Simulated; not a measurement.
The system is Cr3As.

```
As Cr
1.0
    -1.73572    1.73572    4.09065
     1.73572   -1.73572    4.09065
     1.73572    1.73572   -4.09065
As Cr
1 3
Direct
  0.00000 0.00000 0.00000
  0.50000 0.50000 0.00000
  0.25000 0.75000 0.50000
  0.75000 0.25000 0.50000
```

The cell comes from a database or a generator and needn't be the stable form of this composition.

Program: an electronic-structure code. Alike in all runs: task band structure; potentials or basis all-electron LAPW, scalar-relativistic; spin collinear, ferromagnetic start; cell as given; k mesh 11 × 11 × 11; smearing fermi-dirac 0.05 eV; basis error allowed 0.002 eV/atom.

Order these runs on this cell by their pressure, lowest first.
A. level LDA; cutoff (eV) 285
B. level PBEsol; cutoff (eV) 286
C. level r2SCAN; cutoff (eV) 286

A (-15.1 GPa), B (-8.7 GPa), C (12.7 GPa).

Caveats: the starting moments weren't kept; only a ferromagnetic start was run, and an antiferromagnetic order may lie lower in energy (some runs).

Wall-clock times with 4 atoms in the input: LDA band structure, 36 s; r2SCAN band structure, 3.7 min; PBEsol band structure, 4.2 min. They ran on 4 threads of Intel Xeon 6975P-C (Granite Rapids). The times give a sense of scale, and aren't a controlled comparison. The hosts were shared, and the program was a development build.
